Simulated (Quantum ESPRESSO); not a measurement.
# CoPd (R-3m) in Quantum ESPRESSO: a series of runs

The runs below take CoPd through single point, equation of state, with LDA.

Program: Quantum ESPRESSO 7.5. These are calculated values, not measurements. Logs are shortened: lines on timing, memory, paths and dates and some standing lists are left out, and cuts for length are marked.

**1. Starting point**

Symmetry: R-3m, No. 166, trigonal system. The conventional cell has a = 2.692 Å, b = 2.692 Å, c = 12.882 Å, α = 90.00°, β = 90.00°, γ = 120.00°. Pd (site symmetry -3m) is surrounded by 6 Co at 2.65 Å and 6 Pd at 2.69 Å. Co (site symmetry -3m) is surrounded by 6 Pd at 2.65 Å and 6 Co at 2.69 Å.

The cell comes from a database or a generator and needn't be the stable form of this composition.

**2. Single point, LDA, collinear spin, ferromagnetic start, 12.66 Å³/atom**

File pw.in:

```
&CONTROL
  calculation = 'scf'
  prefix = 'pwscf'
  outdir = './tmp'
  pseudo_dir = './pseudo'
  tprnfor = .true.
  tstress = .true.
  disk_io = 'nowf'
/
&SYSTEM
  ibrav = 0
  nat = 2
  ntyp = 2
  ecutwfc = 56
  ecutrho = 448
  nbnd = 27
  occupations = 'smearing'
  smearing = 'fd'
  degauss = 0.00367493
  nspin = 2
  starting_magnetization(1) = 0
  starting_magnetization(2) = 0.1176
/
&ELECTRONS
  conv_thr = 4d-10
  electron_maxstep = 120
  mixing_beta = 0.3
/
ATOMIC_SPECIES
Pd   106.4200 pd_lda_v1.4.uspp.F.UPF
Co    58.9332 co_lda_v1.2.uspp.F.UPF
CELL_PARAMETERS angstrom
   1.3184573326    0.7612116959    4.2062637792
  -1.3184573326    0.7612116959    4.2062637792
   0.0000000000   -1.5224233917    4.2062637792
ATOMIC_POSITIONS crystal
Pd     0.5000000000    0.5000000000    0.5000000000
Co     0.0000000000    0.0000000000    0.0000000000
K_POINTS automatic
9 9 9 0 0 0
```

Potentials or basis: GBRV 1.5 LDA.

Run with:

```bash
> OMP_NUM_THREADS=1 mpirun -n 2 pw.x -nk 2 -in pw.in > pw.out
```

pw.out:

```text
This program is part of the open-source Quantum ESPRESSO suite
     for quantum simulation of materials; please cite
         "P. Giannozzi et al., J. Phys.:Condens. Matter 21 395502 (2009);
         "P. Giannozzi et al., J. Phys.:Condens. Matter 29 465901 (2017);
         "P. Giannozzi et al., J. Chem. Phys. 152 154105 (2020);
     in publications or presentations arising from this work. More details at

     Message from routine setup:
     using ibrav=0 with symmetry is DISCOURAGED, use correct ibrav instead

     K-points division:     npool     =       2
     Subspace diagonalization in iterative solution of the eigenvalue problem:
     a serial algorithm will be used

     G-vector sticks info
     --------------------
     sticks:   dense  smooth     PW     G-vecs:    dense   smooth      PW
     Sum        1435     717    241                27287     9661    1943

     Using Slab Decomposition

     bravais-lattice index     =            0
     lattice parameter (alat)  =       8.4533  a.u.
     unit-cell volume          =     170.9291 (a.u.)^3
     number of atoms/cell      =            2
     number of atomic types    =            2
     number of electrons       =        33.00
     number of Kohn-Sham states=           27
     kinetic-energy cutoff     =      56.0000  Ry
     charge density cutoff     =     448.0000  Ry
     scf convergence threshold =      4.0E-10
     mixing beta               =       0.3000
     number of iterations used =            8  plain     mixing
     Exchange-correlation= SLA  PZ   NOGX NOGC
                           (   1   1   0   0   0   0   0)

     celldm(1)=   8.453315  celldm(2)=   0.000000  celldm(3)=   0.000000
     celldm(4)=   0.000000  celldm(5)=   0.000000  celldm(6)=   0.000000

     crystal axes: (cart. coord. in units of alat)
               a(1) = (   0.294739   0.170168   0.940304 )
               a(2) = (  -0.294739   0.170168   0.940304 )
               a(3) = (   0.000000  -0.340336   0.940304 )

     reciprocal axes: (cart. coord. in units 2 pi/alat)
               b(1) = (  1.696415  0.979426  0.354495 )
               b(2) = ( -1.696415  0.979426  0.354495 )
               b(3) = (  0.000000 -1.958851  0.354495 )

     PseudoPot. # 1 for Pd read from file:
     pd_lda_v1.4.uspp.F.UPF
     Pseudo is Ultrasoft + core correction, Zval = 16.0
     Generated by new atomic code, or converted to UPF format
     Using radial grid of  887 points,  6 beta functions with:
                l(1) =   0
                l(2) =   0
                l(3) =   1
                l(4) =   1
                l(5) =   2
                l(6) =   2
     Q(r) pseudized with  8 coefficients,  rinner =    1.130   1.130   1.130
                                                       1.130   1.130

     PseudoPot. # 2 for Co read from file:
     co_lda_v1.2.uspp.F.UPF
     Pseudo is Ultrasoft + core correction, Zval = 17.0
     Generated by new atomic code, or converted to UPF format
     Using radial grid of  863 points,  6 beta functions with:
                l(1) =   0
                l(2) =   0
                l(3) =   1
                l(4) =   1
                l(5) =   2
                l(6) =   2
     Q(r) pseudized with  8 coefficients,  rinner =    1.200   1.200   1.200
                                                       1.200   1.200

     atomic species   valence    mass     pseudopotential
     Pd               16.00   106.42000     Pd( 1.00)
     Co               17.00    58.93320     Co( 1.00)

     Starting magnetic structure
     atomic species   magnetization
     Pd              0.000
     Co              0.118

     12 Sym. Ops., with inversion, found

   Cartesian axes

     site n.     atom                  positions (alat units)
         1        Pd     tau(   1) = (   0.0000000   0.0000000   1.4104561  )
         2        Co     tau(   2) = (   0.0000000   0.0000000   0.0000000  )

     number of k points=    85  Fermi-Dirac smearing, width (Ry)=  0.0037
                       cart. coord. in units 2pi/alat
        k(    1) = (   0.0000000   0.0000000   0.0000000), wk =   0.0013717
        k(    2) = (   0.0000000  -0.2176502   0.0393884), wk =   0.0082305
        k(    3) = (   0.0000000  -0.4353003   0.0787767), wk =   0.0082305
        k(    4) = (   0.0000000  -0.6529505   0.1181651), wk =   0.0082305
        k(    5) = (   0.0000000  -0.8706006   0.1575534), wk =   0.0082305
        k(    6) = (  -0.1884906  -0.1088251   0.0787767), wk =   0.0082305
[... 77 lines left out ...]
        k(   84) = (  -0.0000000  -0.0000000   0.4726603), wk =   0.0027435
        k(   85) = (  -0.0000000   1.7412012   0.1575534), wk =   0.0082305

     Dense  grid:    27287 G-vectors     FFT dimensions: (  60,  60,  60)

     Smooth grid:     9661 G-vectors     FFT dimensions: (  45,  45,  45)

     Check: negative core charge=   -0.000015
     Generating pointlists ...
     new r_m :   0.2394 (alat units)  2.0239 (a.u.) for type    1
     new r_m :   0.2394 (alat units)  2.0239 (a.u.) for type    2

     Initial potential from superposition of free atoms

     starting charge      31.5000, renormalised to      33.0000

     negative rho (up, down):  3.781E-02 3.782E-02
     Starting wfcs are   25 randomized atomic wfcs +    2 random wfcs

     Self-consistent Calculation

     iteration #  1     ecut=    56.00 Ry     beta= 0.30
     Davidson diagonalization with overlap
     ethr =  1.00E-02,  avg # of iterations =  4.7

     negative rho (up, down):  3.757E-02 3.756E-02

     total energy              =    -496.00365571 Ry
     estimated scf accuracy    <       6.24428901 Ry

     total magnetization       =     1.50 Bohr mag/cell
     absolute magnetization    =     1.57 Bohr mag/cell

     iteration #  2     ecut=    56.00 Ry     beta= 0.30
     Davidson diagonalization with overlap
     ethr =  1.00E-02,  avg # of iterations =  2.0

     negative rho (up, down):  3.770E-02 3.759E-02

     total energy              =    -497.03151477 Ry
     estimated scf accuracy    <       0.24224429 Ry

     total magnetization       =     1.88 Bohr mag/cell
     absolute magnetization    =     1.95 Bohr mag/cell

     iteration #  3     ecut=    56.00 Ry     beta= 0.30
     Davidson diagonalization with overlap
     ethr =  7.34E-04,  avg # of iterations =  2.0

     negative rho (up, down):  3.784E-02 3.773E-02

     total energy              =    -497.04522890 Ry
     estimated scf accuracy    <       1.41438517 Ry

     total magnetization       =     2.24 Bohr mag/cell
     absolute magnetization    =     2.33 Bohr mag/cell

     iteration #  4     ecut=    56.00 Ry     beta= 0.30
     Davidson diagonalization with overlap
     ethr =  7.34E-04,  avg # of iterations =  1.1

     negative rho (up, down):  3.805E-02 3.787E-02

     total energy              =    -497.12047960 Ry
     estimated scf accuracy    <       0.02624112 Ry

     total magnetization       =     2.10 Bohr mag/cell
     absolute magnetization    =     2.20 Bohr mag/cell

     iteration #  5     ecut=    56.00 Ry     beta= 0.30
     Davidson diagonalization with overlap
     ethr =  7.95E-05,  avg # of iterations =  1.8

     negative rho (up, down):  3.823E-02 3.795E-02

     total energy              =    -497.12209615 Ry
     estimated scf accuracy    <       0.02207406 Ry

     total magnetization       =     2.05 Bohr mag/cell
     absolute magnetization    =     2.17 Bohr mag/cell

     iteration #  6     ecut=    56.00 Ry     beta= 0.30
     Davidson diagonalization with overlap
     ethr =  6.69E-05,  avg # of iterations =  1.0

     negative rho (up, down):  3.833E-02 3.801E-02

     total energy              =    -497.12470098 Ry
     estimated scf accuracy    <       0.00279769 Ry

     total magnetization       =     2.10 Bohr mag/cell
     absolute magnetization    =     2.23 Bohr mag/cell

     iteration #  7     ecut=    56.00 Ry     beta= 0.30
     Davidson diagonalization with overlap
     ethr =  8.48E-06,  avg # of iterations =  1.5

     negative rho (up, down):  3.836E-02 3.803E-02

     total energy              =    -497.12476487 Ry
     estimated scf accuracy    <       0.00076885 Ry

     total magnetization       =     2.10 Bohr mag/cell
     absolute magnetization    =     2.25 Bohr mag/cell

     iteration #  8     ecut=    56.00 Ry     beta= 0.30
     Davidson diagonalization with overlap
     ethr =  2.33E-06,  avg # of iterations =  1.3

     negative rho (up, down):  3.839E-02 3.804E-02

     total energy              =    -497.12474442 Ry
     estimated scf accuracy    <       0.00041146 Ry

     total magnetization       =     2.10 Bohr mag/cell
     absolute magnetization    =     2.25 Bohr mag/cell

     iteration #  9     ecut=    56.00 Ry     beta= 0.30
     Davidson diagonalization with overlap
     ethr =  1.25E-06,  avg # of iterations =  1.1

     negative rho (up, down):  3.840E-02 3.804E-02

     total energy              =    -497.12476050 Ry
     estimated scf accuracy    <       0.00003298 Ry

     total magnetization       =     2.10 Bohr mag/cell
     absolute magnetization    =     2.26 Bohr mag/cell

     iteration # 10     ecut=    56.00 Ry     beta= 0.30
     Davidson diagonalization with overlap
     ethr =  9.99E-08,  avg # of iterations =  1.0

     negative rho (up, down):  3.839E-02 3.804E-02

     total energy              =    -497.12476045 Ry
     estimated scf accuracy    <       0.00000652 Ry

     total magnetization       =     2.10 Bohr mag/cell
     absolute magnetization    =     2.26 Bohr mag/cell

     iteration # 11     ecut=    56.00 Ry     beta= 0.30
     Davidson diagonalization with overlap
     ethr =  1.97E-08,  avg # of iterations =  1.0

     negative rho (up, down):  3.839E-02 3.804E-02

     total energy              =    -497.12476101 Ry
     estimated scf accuracy    <       0.00000004 Ry

     total magnetization       =     2.10 Bohr mag/cell
     absolute magnetization    =     2.26 Bohr mag/cell

     iteration # 12     ecut=    56.00 Ry     beta= 0.30
     Davidson diagonalization with overlap
     ethr =  1.28E-10,  avg # of iterations =  1.2

     negative rho (up, down):  3.839E-02 3.804E-02

     total energy              =    -497.12476101 Ry
     estimated scf accuracy    <       0.00000001 Ry

     total magnetization       =     2.10 Bohr mag/cell
     absolute magnetization    =     2.26 Bohr mag/cell

     iteration # 13     ecut=    56.00 Ry     beta= 0.30
     Davidson diagonalization with overlap
     ethr =  3.15E-11,  avg # of iterations =  1.0

     negative rho (up, down):  3.839E-02 3.804E-02

     total energy              =    -497.12476101 Ry
     estimated scf accuracy    <          6.9E-10 Ry

     total magnetization       =     2.10 Bohr mag/cell
     absolute magnetization    =     2.26 Bohr mag/cell

     iteration # 14     ecut=    56.00 Ry     beta= 0.30
     Davidson diagonalization with overlap
     ethr =  2.08E-12,  avg # of iterations =  1.1

     negative rho (up, down):  3.839E-02 3.804E-02

     Magnetic moment per site  (integrated on atomic sphere of radius R)
     atom   1 (R=0.239)  charge= 14.1331  magn=  0.2790
     atom   2 (R=0.239)  charge= 15.7409  magn=  1.8921

     End of self-consistent calculation

     Number of k-points >= 100: set verbosity='high' to print the bands.

     the Fermi energy is    18.9385 ev

!    total energy              =    -497.12476101 Ry
     estimated scf accuracy    <          7.9E-11 Ry
     smearing contrib. (-TS)   =      -0.00122407 Ry
     internal energy E=F+TS    =    -497.12353694 Ry

     The total energy is F=E-TS. E is the sum of the following terms:
     one-electron contribution =    -202.66774710 Ry
     hartree contribution      =     126.09175676 Ry
     xc contribution           =     -63.40975095 Ry
     ewald contribution        =    -357.13779564 Ry

     total magnetization       =     2.10 Bohr mag/cell
     absolute magnetization    =     2.26 Bohr mag/cell

     convergence has been achieved in  14 iterations

     negative rho (up, down):  3.839E-02 3.804E-02

     Forces acting on atoms (cartesian axes, Ry/au):

     atom    1 type  1   force =    -0.00000000   -0.00000000    0.00000000
     atom    2 type  2   force =     0.00000000    0.00000000   -0.00000000

     Total force =     0.000000     Total SCF correction =     0.000000

     Computing stress (Cartesian axis) and pressure

     negative rho (up, down):  3.839E-02 3.804E-02
          total   stress  (Ry/bohr**3)                   (kbar)     P=      -47.15
  -0.00033319  -0.00000000   0.00000000          -49.01       -0.00        0.00
   0.00000000  -0.00033319   0.00000000            0.00      -49.01        0.00
  -0.00000000   0.00000000  -0.00029513           -0.00        0.00      -43.42

=------------------------------------------------------------------------------=
   JOB DONE.
=------------------------------------------------------------------------------=
```

Run time: 2.7 min. Hardware: 2 MPI ranks of Arm Neoverse V1, shared host; peak memory 0.32 GiB.

What came out:

```yaml
Free_energy: -6763.7269 eV
Pressure: -4.7 GPa
Band_gap_on_the_k_mesh: none (metal or under the smearing width)
Net_moment: 2.10 μB per cell
Absolute_moment: 2.26 μB per cell
Site_moments: Pd +0.28; Co +1.89 μB
Valence_electrons_inside_the_program's_atomic_spheres: Pd 14.13; Co 15.74
```

**3. Single point, LDA, collinear spin, ferromagnetic start, 12.93 Å³/atom**

pw.in: that of step 2 with these lines changed.

```diff
@@ -32,5 +32,5 @@
 CELL_PARAMETERS angstrom
-   1.3184573326    0.7612116959    4.2062637792
-  -1.3184573326    0.7612116959    4.2062637792
-   0.0000000000   -1.5224233917    4.2062637792
+   1.3277425493    0.7665725182    4.2358863311
+  -1.3277425493    0.7665725182    4.2358863311
+   0.0000000000   -1.5331450365    4.2358863311
 ATOMIC_POSITIONS crystal
```

Potentials or basis: GBRV 1.5 LDA.

Run with:

```bash
> OMP_NUM_THREADS=1 mpirun -n 2 pw.x -nk 2 -in pw.in > pw.out
```

Run time: 2.9 min. Hardware: 2 MPI ranks of Arm Neoverse V1, shared host; peak memory 0.32 GiB.

It converged, with:

- Free energy: -6763.7041 eV
- Pressure: -9.0 GPa
- Band gap on the k mesh: none (metal or under the smearing width)
- Net moment: 2.10 μB per cell
- Absolute moment: 2.27 μB per cell
- Site moments: Pd +0.27; Co +1.91 μB
- Valence electrons inside the program's atomic spheres: Pd 14.17; Co 15.75

**4. Single point, LDA, collinear spin, ferromagnetic start, 13.20 Å³/atom**

pw.in: that of step 3 with these lines changed.

```diff
@@ -32,5 +32,5 @@
 CELL_PARAMETERS angstrom
-   1.3277425493    0.7665725182    4.2358863311
-  -1.3277425493    0.7665725182    4.2358863311
-   0.0000000000   -1.5331450365    4.2358863311
+   1.3368996838    0.7718593923    4.2651002635
+  -1.3368996838    0.7718593923    4.2651002635
+   0.0000000000   -1.5437187847    4.2651002635
 ATOMIC_POSITIONS crystal
```

Run with:

```bash
> OMP_NUM_THREADS=1 mpirun -n 2 pw.x -nk 2 -in pw.in > pw.out
```

Run time: 2.9 min. Hardware: 2 MPI ranks of Arm Neoverse V1, shared host; peak memory 0.34 GiB.

Results (log left out):

- Free energy: -6763.6677 eV
- Pressure: -12.8 GPa
- Band gap on the k mesh: none (metal or under the smearing width)
- Net moment: 2.11 μB per cell
- Absolute moment: 2.28 μB per cell
- Site moments: Pd +0.26; Co +1.92 μB
- Valence electrons inside the program's atomic spheres: Pd 14.20; Co 15.76

**5. Single point, LDA, collinear spin, ferromagnetic start, 13.47 Å³/atom**

pw.in: that of step 4 with these lines changed.

```diff
@@ -32,5 +32,5 @@
 CELL_PARAMETERS angstrom
-   1.3368996838    0.7718593923    4.2651002635
-  -1.3368996838    0.7718593923    4.2651002635
-   0.0000000000   -1.5437187847    4.2651002635
+   1.3459330638    0.7770748167    4.2939193827
+  -1.3459330638    0.7770748167    4.2939193827
+   0.0000000000   -1.5541496334    4.2939193827
 ATOMIC_POSITIONS crystal
```

Run with:

```bash
> OMP_NUM_THREADS=1 mpirun -n 2 pw.x -nk 2 -in pw.in > pw.out
```

Wall time 3 min (2 MPI ranks of Arm Neoverse V1, shared host); peak memory 0.34 GiB.

Results (log left out):

```
Free energy                                           : -6763.6195 eV
Pressure                                              : -16.1 GPa
Band gap on the k mesh                                : none (metal or under the smearing width)
Net moment                                            : 2.11 μB per cell
Absolute moment                                       : 2.29 μB per cell
Site moments                                          : Pd +0.26; Co +1.94 μB
Valence electrons inside the program's atomic spheres : Pd 14.23; Co 15.77
```

**6. Single point, LDA, collinear spin, ferromagnetic start, 13.74 Å³/atom**

pw.in: that of step 5 with these lines changed.

```diff
@@ -32,5 +32,5 @@
 CELL_PARAMETERS angstrom
-   1.3459330638    0.7770748167    4.2939193827
-  -1.3459330638    0.7770748167    4.2939193827
-   0.0000000000   -1.5541496334    4.2939193827
+   1.3548467876    0.7822211575    4.3223567636
+  -1.3548467876    0.7822211575    4.3223567636
+   0.0000000000   -1.5644423150    4.3223567636
 ATOMIC_POSITIONS crystal
```

Potentials or basis: GBRV 1.5 LDA.

Run with:

```bash
> OMP_NUM_THREADS=1 mpirun -n 2 pw.x -nk 2 -in pw.in > pw.out
```

Run time: 3 min. Hardware: 2 MPI ranks of Arm Neoverse V1, shared host; peak memory 0.34 GiB.

The run converged. Its results:

- Free energy: -6763.5609 eV
- Pressure: -18.9 GPa
- Band gap on the k mesh: none (metal or under the smearing width)
- Net moment: 2.12 μB per cell
- Absolute moment: 2.30 μB per cell
- Site moments: Pd +0.25; Co +1.95 μB
- Valence electrons inside the program's atomic spheres: Pd 14.26; Co 15.78

**7. Single point, LDA, collinear spin, ferromagnetic start, 14.01 Å³/atom**

pw.in: that of step 6 with these lines changed.

```diff
@@ -32,5 +32,5 @@
 CELL_PARAMETERS angstrom
-   1.3548467876    0.7822211575    4.3223567636
-  -1.3548467876    0.7822211575    4.3223567636
-   0.0000000000   -1.5644423150    4.3223567636
+   1.3636447405    0.7873006580    4.3504248018
+  -1.3636447405    0.7873006580    4.3504248018
+   0.0000000000   -1.5746013160    4.3504248018
 ATOMIC_POSITIONS crystal
```

Run with:

```bash
> OMP_NUM_THREADS=1 mpirun -n 2 pw.x -nk 2 -in pw.in > pw.out
```

Wall time 3 min (2 MPI ranks of Arm Neoverse V1, shared host); peak memory 0.34 GiB.

The run converged. Its results:

* Free energy: -6763.4934 eV
* Pressure: -21.4 GPa
* Band gap on the k mesh: none (metal or under the smearing width)
* Net moment: 2.12 μB per cell
* Absolute moment: 2.31 μB per cell
* Site moments: Pd +0.24; Co +1.96 μB
* Valence electrons inside the program's atomic spheres: Pd 14.29; Co 15.79

**8. Single point, LDA, collinear spin, ferromagnetic start, 14.28 Å³/atom**

pw.in: that of step 7 with these lines changed.

```diff
@@ -32,5 +32,5 @@
 CELL_PARAMETERS angstrom
-   1.3636447405    0.7873006580    4.3504248018
-  -1.3636447405    0.7873006580    4.3504248018
-   0.0000000000   -1.5746013160    4.3504248018
+   1.3723306100    0.7923154471    4.3781352610
+  -1.3723306100    0.7923154471    4.3781352610
+   0.0000000000   -1.5846308942    4.3781352610
 ATOMIC_POSITIONS crystal
```

Run with:

```bash
> OMP_NUM_THREADS=1 mpirun -n 2 pw.x -nk 2 -in pw.in > pw.out
```

It took 3.1 min on 2 MPI ranks of Arm Neoverse V1, shared host; peak memory 0.34 GiB.

Results (log left out):

| Item | Value |
| --- | --- |
| Free energy | -6763.4181 eV |
| Pressure | -23.6 GPa |
| Band gap on the k mesh | none (metal or under the smearing width) |
| Net moment | 2.13 μB per cell |
| Absolute moment | 2.32 μB per cell |
| Site moments | Pd +0.24; Co +1.98 μB |
| Valence electrons inside the program's atomic spheres | Pd 14.32; Co 15.80 |

**9. Equation of state, LDA, collinear spin, ferromagnetic start**

Potentials or basis: GBRV 1.5 LDA.

No new run: the results of the series are fitted here.

Results:

| Item | Value |
| --- | --- |
| Equilibrium volume | 12.41 Å³/atom (rough: see the caveat) |
| Bulk modulus at fixed shape and positions | 241 GPa (rough) |

Energy against volume, from the lowest point:
| volume (Å³/atom) | energy (meV/atom) |
| --- | --- |
| 12.665 | 0.00 |
| 12.934 | 11.42 |
| 13.203 | 29.63 |
| 13.473 | 53.74 |
| 13.742 | 83.01 |
| 14.012 | 116.78 |
| 14.281 | 154.44 |

Caveat: the minimum lies near or beyond the end of the volumes run; the cell was scaled at fixed shape and fractional positions, which overstates the stiffness of a crystal with free parameters, most of all of layers and chains.
